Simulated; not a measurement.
# Ta₃Ru: what symmetry allows forces and stress to be

```xyz
4
Lattice="1.4883 -2.4069 0.0649 1.6773 2.5416 -0.2066 -0.3742 -0.5109 8.9932" Properties=species:S:1:pos:R:3 pbc="T T T"
Ta    1.2551   -0.4023    6.8223
Ta   -0.1871   -0.2554    4.4966
Ta    1.5364    0.0261    2.0292
Ru    0.0000    0.0000    0.0000
```

Computed with an electronic-structure code, DFT PBE, scalar-relativistic, plane waves, PAW.

Cutoff 420 eV; k points 14×14×4 on the computed 4-atom cell (Γ-centred); Gaussian smearing, width 0.10 eV; no spin polarisation.

This distorted cell has space group P-1, with 2 operations.

Task: Without a calculation: in which directions can each atom feel a force?

Result: A force must be left unchanged by every operation that keeps its atom in place, so it lies in the space that those operations leave fixed. Atoms that the group maps onto each other feel forces of one size.
```csv
atom,site symmetry,operations at the site,equivalent to atom,allowed force (Cartesian)
Ta1,1,1,1,any direction
Ta2,-1,2,2,none
Ta3,1,1,1,any direction
Ru4,-1,2,4,none
```

That leaves 3 independent force components of 12. A relaxation in this cell that keeps the symmetry moves the atoms in these directions alone.

Task: And the stress tensor?

Result: It must be invariant under the point group, which leaves 6 independent components.

Task: Do the computed values obey this?

Result: Yes. Forces (eV/Å):
```
Ta1  0.059  0.225 -0.308
Ta2  0.000  0.000  0.000
Ta3 -0.059 -0.225  0.308
Ru4  0.000  0.000  0.000
```

Stress (GPa, compression positive, xx yy zz yz xz xy): 3.75 -8.00 2.35 3.85 9.31 -6.19. The program imposes the same operations on density, forces and stress, so this confirms the analysis and is no independent test of the calculation.

Spin–orbit coupling is left out, which can shift energies with elements as heavy as these.

Timing: the PBE single point behind this (4 atoms in its input) took 43 s on one thread (processor not recorded). The command was `dft run input.yaml --threads 1 --pin off --max-ram 1331MiB --backend cpu --events-out ev --progress --plain --runs-dir out`. The program was a development build.
